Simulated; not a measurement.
Runs of the program on YHg. It takes space group Pm-3m (No. 221, cubic). Conventional cell: a = 3.680 Å, b = 3.680 Å, c = 3.680 Å, α = 90.00°, β = 90.00°, γ = 90.00°. Hg (site symmetry m-3m) is surrounded by 8 Y at 3.19 Å. Y (site symmetry m-3m) has 8 Hg at 3.19 Å as nearest neighbours.

| level | pressure (GPa) | relaxed volume (Å³/atom) |
| --- | --- | --- |
| LDA | 0.0 | (a) |
| revPBE | 0.0 | (b) |
| BLYP | 0.0 | 27.08 |
| RPBE | 0.0 | 26.74 |
| PBEsol | 0.0 | 24.62 |

Alike in all rows: task relaxation of cell and atoms; potentials or basis all-electron LAPW, scalar-relativistic; no spin polarisation; cell relaxed; k mesh 7 × 7 × 7; smearing fermi-dirac 0.05 eV; basis error allowed 0.001 eV/atom.

**Question.** Estimate the missing entries.

**Answer.** (a) 23.81; (b) 26.49.

Runs at the PBE level aren't shown here.

Cost: 5 timed runs behind this (inputs of 2 atoms) took 18 to 24 s of wall time each (median 23 s), on one thread of Arm Neoverse V2. The hosts were shared, so the times are rough. The program was a development build.
